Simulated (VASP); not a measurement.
The system is SnPt.

```
Pt Sn
1.0
     4.10140    0.00000    0.00000
    -2.05070    3.55192    0.00000
     0.00000    0.00000    5.44050
Pt Sn
2 2
Direct
  0.00000 0.00000 0.50000
  0.00000 0.00000 0.00000
  0.66667 0.33333 0.75000
  0.33333 0.66667 0.25000
```

```yaml
Program: VASP 6.6.1
Task: single point
Functional: PBEsol
Potentials_or_basis: VASP PAW PBE potentials, release 64 (Pt, Sn_d)
Cutoff: 520 eV
k_mesh: 8 × 8 × 5
Occupations: fermi-dirac, width 0.05 eV
Spin: no spin polarisation
```

On this cell: pressure 1.5 GPa; largest force under 0.003 eV/Å; band gap on the k mesh none (metal or under the smearing width).

The same run follows on a disturbed copy (atoms moved at random, drawn with an rms of 0.05 Å):

```
Pt Sn
1.0
     4.10140    0.00000    0.00000
    -2.05070    3.55192    0.00000
     0.00000    0.00000    5.44050
Pt Sn
2 2
Direct
  0.99602 0.00503 0.50891
  0.00018 0.00034 0.99882
  0.64649 0.32268 0.76166
  0.33197 0.67504 0.25291
```

Problem. What changes?

Solution. The energy (extrapolated to zero smearing) moves by +13.7 meV/atom; pressure 1.9 GPa; largest force 0.942 eV/Å; band gap on the k mesh none (metal or under the smearing width).

Forces in eV/Å, atoms in the order of the input:
```
Pt  -0.177 -0.131 -0.687
Pt  -0.370 -0.122  0.858
Sn   0.511  0.470 -0.350
Sn   0.036 -0.217  0.179
```

Stress tensor (GPa, compression positive):
```
 3.52  0.90 -0.13
 0.90  0.84 -0.19
-0.13 -0.19  1.41
```

Caveats: the PAW data sets were made with another functional, which shifts forces and pressure a little.

Timing: of two timed runs behind this (PBEsol single point; inputs of 4 atoms), the shorter needed 50 s of wall time and the longer 4.6 min, on one MPI rank of AMD EPYC 9R45 (Zen 5). Launch command: `mpirun -np 1 vasp_std > vasp.out`. The hosts were shared with other jobs.
